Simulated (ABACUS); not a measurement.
The system is SiC (Moissanite 3C).

```
Si C
1.0
    -2.17900    0.00000    2.17900
     0.00000    2.17900    2.17900
    -2.17900    2.17900    0.00000
Si C
1 1
Cartesian
  0.0000 0.0000 0.0000
  -1.0895 1.0895 1.0895
```

Base run:

```yaml
Program: ABACUS 3.10.1
Functional: RPBE
Potentials_or_basis: PseudoDojo NC SR 0.4.1 PBE standard
Cutoff: 1116 eV
Density_cutoff: 4463 eV
Basis: plane waves
k_mesh: 8 × 8 × 8
Occupations: fermi-dirac, width 0.05 eV
Spin: no spin polarisation
```

Its results: band gap on the k mesh 1.42 eV, indirect (least direct gap 4.60 eV); pressure 4.1 GPa.

After a change of settings the same cell gave: band gap on the k mesh 1.22 eV, indirect (least direct gap 4.45 eV); pressure -0.7 GPa. Which change was it?
A. functional from RPBE to AM05; potentials or basis from PseudoDojo NC SR 0.4.1 PBE standard to PseudoDojo NC SR 0.4.1 PBEsol standard
B. functional from RPBE to WC; potentials or basis from PseudoDojo NC SR 0.4.1 PBE standard to SG15 ONCV 1.2 PBE
C. functional from RPBE to HCTH407; potentials or basis from PseudoDojo NC SR 0.4.1 PBE standard to unnamed-code NC PBE

A.

Caveats: the potentials were made for another functional, which shifts forces and pressure.

Not every run made on this cell is shown here.

Wall time of the runs with 2 atoms in the input: AM05 band structure, 2.3 s; WC band structure, 3.6 s; RPBE band structure, 5.1 s; HCTH407 band structure, 5.7 s. They ran on 4 MPI ranks of various AMD EPYC and Intel Xeon processors. Launch command: `OMP_NUM_THREADS=1 mpirun -np 4 abacus > log`. This isn't a like-for-like benchmark. The hosts were shared, so the times are rough.
